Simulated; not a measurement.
# ZnAg: properties at the relaxed cell

The task here is to estimate one member of a computed series from the others.

Program: an electronic-structure code. Level of theory: DFT PBE, scalar-relativistic, plane waves, PAW. These are calculated values, not measurements.

1 further run of the same task is left out (set aside as unsound or not needed).

### Starting point

It takes space group Pm-3m (No. 221, cubic). The conventional cell has a = 3.183 Å, b = 3.183 Å, c = 3.183 Å, α = 90.00°, β = 90.00°, γ = 90.00°. Zn (site symmetry m-3m) is surrounded by 8 Ag at 2.76 Å. Ag (site symmetry m-3m) is surrounded by 8 Zn at 2.76 Å.

As a file:

```cif
data_structure
_symmetry_space_group_name_H-M 'P 1'
_symmetry_Int_Tables_number 1
_cell_length_a 3.1825
_cell_length_b 3.1825
_cell_length_c 3.1825
_cell_angle_alpha 90.000
_cell_angle_beta 90.000
_cell_angle_gamma 90.000
_cell_volume 32.23
loop_
_atom_site_label
_atom_site_type_symbol
_atom_site_fract_x
_atom_site_fract_y
_atom_site_fract_z
_atom_site_occupancy
Zn1 Zn 0.50000 0.50000 0.50000 1
Ag1 Ag 0.00000 0.00000 0.00000 1
```

This cell was relaxed beforehand with the same method: volume 16.12 Å³/atom, gap on the mesh none (metal).

Set-up of the first run:

Input file input.yaml:

```yaml
crystal:
  lattice:
    - [3.1825055665, 0.0, 0.0]
    - [0.0, 3.1825055665, 0.0]
    - [0.0, 0.0, 3.1825055665]
  atoms:
    - { symbol: Zn, position: [0.5, 0.5, 0.5] }
    - { symbol: Ag, position: [0.0, 0.0, 0.0] }
basis:
  ecutwfc: 420
kpoints:
  mp_grid: { grid: [14, 14, 14] }
  band_path:
    path:
      - [[0.0, 0.0, 0.0], [0.0, 0.5, 0.0], [0.5, 0.5, 0.0], [0.0, 0.0, 0.0], [0.5, 0.5, 0.5], [0.0, 0.5, 0.0]]
      - [[0.5, 0.5, 0.5], [0.5, 0.5, 0.0]]
    npoints: 14
hamiltonian:
  xc: pbe
scf:
  occupations: { method: gaussian, width: 0.1 }
output:
  forces: true
  stress: true
  eigenvalues: true
  populations: true
  dos: { projected: true, de: 0.02, nscf_kmesh: { grid: [21, 21, 21] } }
  bader: true
```

Among the steps run: Electronic structure at the relaxed geometry; The same geometry with r2SCAN; Level of theory: PBE with spin-orbit coupling; Level of theory: PBEsol.

One of the session's tables, all rows but one given; the rest of the session is left out.

| level | pressure (GPa) |
| --- | --- |
| PBE | 0.0 |
| r2SCAN | -4.0 |
| PBE with spin-orbit coupling | ? |
| PBEsol | -6.2 |

Q: Estimate the row for PBE with spin-orbit coupling from the others.

The run gave: pressure (GPa): -0.1. In the column «pressure (GPa)» it lies between r2SCAN (-4.0) and PBE (0.0).

All at the geometry relaxed with the first.

Wall time of the runs with 2 atoms in the input, where recorded: PBE cell relaxation, 9.1 s on 2 threads; PBE single point, 23 s on one thread; PBE+D3(BJ) cell relaxation, 23 s on one thread; PBEsol cell relaxation, 23 s on one thread; PBEsol single point, 24 s on one thread; r2SCAN single point, 34 s on one thread; PBE single point with spin-orbit coupling, 44 s on one thread. They ran on Arm Neoverse V1 (where recorded). This isn't a like-for-like benchmark. Some hosts were shared with other jobs. The program was a development build.
